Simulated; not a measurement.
**Calculated gradients around a point defect for AgBr with sulfur replacing Br**

Defect: sulfur replacing Br, cell charge -1, 54 atoms; a supercell of AgBr (rock salt type, Fm-3m) built from an entry of the Crystallography Open Database (COD) (the entry's cell lengths or inner coordinates differ somewhat from later room-temperature determinations), with all atoms left at the host's positions.

```cif
data_Ag27SBr26
_symmetry_space_group_name_H-M 'Fm-3m'
_symmetry_Int_Tables_number 225
_cell_length_a 17.2209
_cell_length_b 17.2209
_cell_length_c 17.2209
_cell_angle_alpha 90.000
_cell_angle_beta 90.000
_cell_angle_gamma 90.000
loop_
_atom_site_label
_atom_site_type_symbol
_atom_site_symmetry_multiplicity
_atom_site_Wyckoff_symbol
_atom_site_fract_x
_atom_site_fract_y
_atom_site_fract_z
Ag1 Ag 32 f 0.3333 0.8333 0.8333
Ag2 Ag 24 e 0.5000 0.0000 0.8333
Ag6 Ag 48 h 0.8333 0.1667 0.0000
Ag27 Ag 4 a 0.0000 0.5000 0.5000
S S 4 b 0.5000 0.0000 0.0000
Br29 Br 48 i 0.6667 0.1667 0.0000
Br32 Br 32 f 0.8333 0.1667 0.1667
Br42 Br 24 e 0.0000 0.5000 0.3333
```

One atom of each set is listed; the run and its k-mesh use a cell of 54 atoms with edges of 12.18, 12.18, 12.18 Å.

Computed with an electronic-structure code: DFT, PBE, plane waves and PAW, scalar-relativistic, 420 eV cutoff, Γ-centred 2×2×2 k-points, Fermi–Dirac smearing 0.01 eV, cell charge -1.

V_zz is the principal component of the electric field gradient with the largest magnitude, η = (V_xx − V_yy)/V_zz and C_Q = eQV_zz/h.

Moments used: Q(33S) = -69.40 mb; Q(79Br) = 308.7 mb. A dash for C_Q marks nuclei without such a moment.

Question: List the sites by distance from the defect with their parameters.

Answer: The run is not spin-polarised.

```
site  atoms alike  distance (Å)  V_zz (10²¹ V/m²)     η  C_Q (MHz)
   S            1          0.00              0.00     –          0
 Ag2            6          2.87             -2.17  0.00          –
Br29           12          4.06             -2.35  0.40      -17.5
 Ag1            8          4.97            -0.013  0.00          –
Br42            6          5.74             -0.16  0.00      -1.21
 Ag6           12          6.42              0.42  0.43          –
Br32            8          7.03              0.48  0.00       3.55
Ag27            1          8.61              0.00     –          –
```

In the pure host every site is cubic and has no gradient, so all of these come from the defect and its images; values under about 0.05 can also be numerical noise.

The impurity has 6 Ag at 2.87 Å.

The defect repeats with the cell of 54 atoms, so it feels its images. Ag6, Br32 and Ag27 lie about as near to a second image as to the first, so V_zz and η there (zeros too) aren't those beside a lone defect. The gap on the mesh is only 0.15 eV, so the electronic state itself may be unsound. A uniform background compensates the cell's charge. Without spin–orbit coupling (the program notes it for Ag) the gradients can shift by some per cent, and by up to a factor of two as the program warns. With a gap of 0.1 eV on this mesh, small gradients can still move by 0.1 × 10²¹ V/m² or more as the k-mesh gets denser. The neighbours have not yet relaxed around the defect (largest force 0.73 eV/Å), and relaxing can change the values around it severalfold.

Run time: the run behind this (54 atoms in its input) took 57 s (wall time) on 4 threads of Arm Neoverse V2. Command: `dft run input.yaml --threads 4 --pin off --max-ram 8192MiB --backend cpu --events-out ev --progress --plain --runs-dir out`. The machine was shared, so the time is rough. The program was a development build.
